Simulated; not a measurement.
Crystal: YSi.

```
Y Si
1.0
     2.14330   -5.28377    0.00000
     2.14330    5.28377    0.00000
     0.00000    0.00000    3.83365
Y Si
2 2
Direct
  0.85937 0.14063 0.25000
  0.14063 0.85937 0.75000
  0.57552 0.42448 0.25000
  0.42448 0.57552 0.75000
```

The cell is a database's computed one.

A run of the program on this cell left the log below. Logs are shortened: lines on timing, memory, paths and dates and some standing lists are left out, and cuts for length are marked.

```text
Warning: basis.ecutwfc = 300 eV is below the records' recommended 420 eV, and the density's cutoff is lower with it unless basis.ecutrho_ratio is high enough to keep the records' density cutoff: compare with a run at a higher cutoff
Warning: RAYON_NUM_THREADS=2 ignored (pool sized by the plan → 2); use --threads N
Engine: dft, x86_64-unknown-linux-gnu
Pseudopotentials: kind: paw
Pseudopotential: Y, paw, valence charge 11, recommended cutoff 420 eV (normal), Y.paw
Pseudopotential: Si, paw, valence charge 4, recommended cutoff 420 eV (normal), Si.paw
Functional definition: PBE
  parameter kappa = 0.804
  parameter beta = 0.06672455060314922
  exchange = pbe_x(kappa = kappa, mu = beta*pi^2/3)
  correlation = pbe_c(beta = beta)
Crystal: 4 atoms, lattice volume = 86.830 Å³
Basis set: ecut = 300 eV, 1007 PW (Γ), exchange–correlation on 72×72×48 points (8 copies of the dense FFT grid, shifted against one another)
Bands: 19, of which v1, the nominal top of the filled ones, is band 15 counted from 1 (14 counted from 0)
Symmetry: 8 space group operations
Space group: Cmcm (ITA 63), of the structure as read, at distance tolerance 4.4e-5 Å
k-points: 64 of 343
Non-local potential: Y, projectors of the file, l = 0: 3, l = 1: 2, l = 2: 2, l = 3: 1
Non-local potential: Si, projectors of the file, l = 0: 2, l = 1: 2, l = 2: 2
PAW form: soft (Blöchl's): semilocal exchange-correlation on the pseudo side does not see the compensation charge
PAW one-centre angular grid: Y, 590 points (default); XC on 64 Gauss nodes
PAW one-centre angular grid: Si, 110 points (default); XC on 64 Gauss nodes
Initial density: superposition of atomic densities (neutral atoms: chi_scale 0, normalization atom), corrected by the library's trained network
Initial wavefunctions: pseudopotential atomic-orbital guess
Functional: x = pbe(κ = 0.804, μ = 0.2195149727645171), c = pbe(β = 0.06672455060314922)
SCF iter   1: F=—  HF=-8972.358400 eV  |F-HF|=—  |Δ(HF+E_count)|=         —  Δρ=2.10e-3  dr2=4.12e-3  ethr=1.77e-3  ⟨swp⟩=5.8  Hψ=6212  notcnv=0
preconditioner: auto → Kerker (q_TF=auto, 2.285 Å⁻¹)  [metal: Δε(μ)=0.026 eV  Ē_g=5.573 eV  σ=0.050 eV  W_gap=0.13  n_scr=20 (ndim 8)  ℏωp=14.9 eV  f_vac=0.000  D(μ)=3.02/eV (n_scr^D=26)]
SCF iter   2: F=—  HF=-8972.357298 eV  |F-HF|=—  |Δ(HF+E_count)|=   1.10e-3  Δρ=1.23e-3  dr2=1.49e-3  ethr=1.37e-5  ⟨swp⟩=1.9  Hψ=2177  notcnv=0
SCF iter   3: F=—  HF=-8972.357494 eV  |F-HF|=—  |Δ(HF+E_count)|=   1.96e-4  Δρ=2.23e-4  dr2=9.88e-5  ethr=4.96e-6  ⟨swp⟩=2.7  Hψ=1626  notcnv=0
SCF iter   4: F=—  HF=-8972.357568 eV  |F-HF|=—  |Δ(HF+E_count)|=   7.38e-5  Δρ=9.23e-5  dr2=8.44e-6  ethr=3.29e-7  ⟨swp⟩=2.6  Hψ=1811  notcnv=0
SCF iter   5: F=—  HF=-8972.357568 eV  |F-HF|=—  |Δ(HF+E_count)|=   2.93e-7  Δρ=1.17e-5  dr2=1.52e-7  ethr=2.81e-8  ⟨swp⟩=2.8  Hψ=2048  notcnv=0
SCF iter   6: F=-8972.357568 eV  HF=-8972.357568 eV  |F-HF|=7.29e-10  |Δ(HF+E_count)|=   2.14e-9  Δρ=2.34e-6  dr2=3.28e-9  ethr=3.33e-10  ⟨swp⟩=8.1  Hψ=7692  notcnv=0
SCF 1 converged in 6 iterations: F = -8972.357568 eV  dr2 = 3.28e-9
  greatest PAW one-centre occupation: 0.993 electrons in one spin orbital (limit 2), on the Y atom at site 1 (counted from 0), in its partial waves of l = 0
SCF converged after 6 iterations
Free energy (F): -8972.357568 eV
Harris-Foulkes:  -8972.357568 eV  (|F-HF|=7.29e-10)
Internal energy: -8972.334028 eV  (E = F + TS)
E sigma→0 (E₀):  -8972.345798 eV
Entropy (-TS):   -0.023540 eV (-5.885 meV/atom)
Fermi energy:    10.520443 eV
--- Per-component energies (eV) ---
  E_band       = -174.169669
  E_kinetic    = 694.314851
  E_local      = -1188.214240  (includes V_loc(G=0)·N_el)
  E_nonlocal   = 150.560144
  E_hartree    = 387.860109
  E_xc         = -459.826545
  E_vxc        = -495.464788  (∫ρ·V_xc dr)
  E_paw        = -6676.007785  (= ΣΔE_a)
  E_vpaw       = -111.085442  (= ΣTr[D̂ρ^β])
  E_aug_tail   = 0.000031  (compensation charges beyond the density's cutoff)
  E_ewald      = -1881.020594
  E_smearing   = -0.023540  (= −TS)
  E_closure    = 0.000000  (closes the sum)
  Σ components = -8972.357568   (vs F -8972.357568, Δ=0.00e0)
--- Forces (eV/Å), atoms counted from 1 ---
  atom   1  Y      0.00000000    -0.02855002     0.00000000
  atom   2  Y      0.00000000     0.02855002     0.00000000
  atom   3  Si     0.00000000    -0.05492498     0.00000000
  atom   4  Si     0.00000000     0.05492498     0.00000000
  max |Σ_I F_I| component: 0.00e0 eV/Å
--- Stress (GPa, compression-positive) ---
       -0.190410       0.000000       0.000000
        0.000000      -0.107101       0.000000
        0.000000       0.000000       0.324187
  P = ⅓ Tr σ = 0.0089 GPa (0.089 kbar)
--- Band table (eV; the first three rows and the last of 64) ---
  k-point 0: bands = ["-31.7653", "-31.7061", "-12.0171", "-11.8320", "-11.7670", "-11.7557", "-11.6130", "-11.5933", "0.0832", "4.4994", "7.6761", "8.1215", "8.8222", "9.2297", "10.7005", "11.2387", "12.2586", "13.0724", "13.0800"]
  k-point 1: bands = ["-31.7605", "-31.7071", "-11.9943", "-11.8241", "-11.7939", "-11.7551", "-11.6386", "-11.6298", "0.2986", "4.5579", "7.4859", "7.8541", "8.1033", "10.2706", "10.4329", "10.5239", "11.9470", "12.7755", "13.0730"]
  k-point 2: bands = ["-31.7481", "-31.7111", "-11.9318", "-11.8488", "-11.8040", "-11.7560", "-11.7433", "-11.6788", "0.9224", "4.2629", "6.6000", "8.0951", "8.2609", "9.3734", "9.6740", "10.4836", "12.2577", "12.6228", "13.2328"]
  k-point 63: bands = ["-31.7277", "-31.7246", "-12.0228", "-12.0034", "-11.7926", "-11.7533", "-11.6550", "-11.6352", "2.1462", "3.3437", "6.1493", "7.2521", "8.6470", "9.0137", "10.0989", "10.6633", "11.7634", "12.4051", "12.5582"]
```

What input gives this log?

Single point with PBE, no spin polarisation. The files as run (others can give the same):

input.yaml
```yaml
crystal:
  lattice:
    - [2.1432990152, -5.2837738283, 0.0]
    - [2.1432990152, 5.2837738283, 0.0]
    - [0.0, 0.0, 3.83365494]
  atoms:
    - { symbol: "Y", position: [0.85937218, 0.14062782, 0.25] }
    - { symbol: "Y", position: [0.14062782, 0.85937218, 0.75] }
    - { symbol: Si, position: [0.57552388, 0.42447612, 0.25] }
    - { symbol: Si, position: [0.42447612, 0.57552388, 0.75] }
hamiltonian:
  xc: pbe
  pseudopotentials: { kind: paw }
kpoints:
  mp_grid: { grid: [7, 7, 7] }
scf:
  occupations: { method: fermi_dirac, width: 0.05 }
basis:
  ecutwfc: "300 eV"
output:
  forces: true
  stress: true
  eigenvalues: true
  write_density: true
  write_potential: true
  elf: true
  volumetric_format: npy
```

Potentials or basis: built-in PAW.
Launch:
```bash
$ dft run input.yaml --threads 2 --pin off --max-ram 5120MiB --backend cpu --events-out ev --progress --plain --runs-dir out
```

Caveat: the pressure holds a Pulay correction of +0.6 GPa for the finite cutoff; the cutoff lies under the one recommended for these potentials.

Run time: the PBE single point behind this (4 atoms in its input) took 6.3 s of wall time on 2 threads of AMD EPYC (Zen 3), with a peak memory of 0.39 GiB. The host was shared with other jobs. The program was a development build.
